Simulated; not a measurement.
**PbSe across functionals**

```
Pb Se
1.0
     0.00000    3.06215    3.06215
     3.06215    0.00000    3.06215
     3.06215    3.06215    0.00000
Pb Se
1 1
Direct
  0.00000 0.00000 0.00000
  0.50000 0.50000 0.50000
```

Atoms are numbered in the order listed.

The conventional cell has a = 6.124 Å, b = 6.124 Å, c = 6.124 Å, α = 90.00°, β = 90.00°, γ = 90.00°. Pb (atom 1) is surrounded by 6 Se at 3.06 Å. Around Se (atom 2) lie 6 Pb at 3.06 Å.

The cell is COD entry 9008695, as deposited and not checked against the literature; nothing was relaxed.

No spin–orbit coupling, which matters for the heavy atoms here.

One fixed cell is solved with several functionals by LAPW (all electrons), scalar-relativistically. A positive pressure means that the functional wants a larger cell.

Sampling and basis: a Γ-centred 9×9×9 k mesh, Fermi–Dirac smearing of 0.01 eV, basis error target 0.25 meV/atom, no spin polarisation.

Gaps under 0.4 eV may close at points that the mesh misses.

| setting | P (GPa) | gap over the k mesh and a high-symmetry path (eV) | lowest level at Γ above −25 eV, from the valence-band top or, without a gap, the Fermi level (eV) |
| --- | --- | --- | --- |
| PBE | ? | 0.29 | -16.85 |
| LDA | -2.19 | 0.18 | -16.72 |
| PBEsol | -0.58 | 0.20 | -16.77 |
| r²SCAN | ? | 0.58 | -17.53 |

Problem. What belongs in the row "PBE", column "P (GPa)"?

Solution. 2.33.

Problem. What belongs in the row "r²SCAN", column "P (GPa)"?

Solution. 1.42.

Timing: 4 timed runs behind this (inputs of 2 atoms) took 18 to 51 s of wall time each, on one thread of AMD EPYC 7R43 (Zen 3), where recorded. Some hosts were shared with other jobs. The program was a development build.
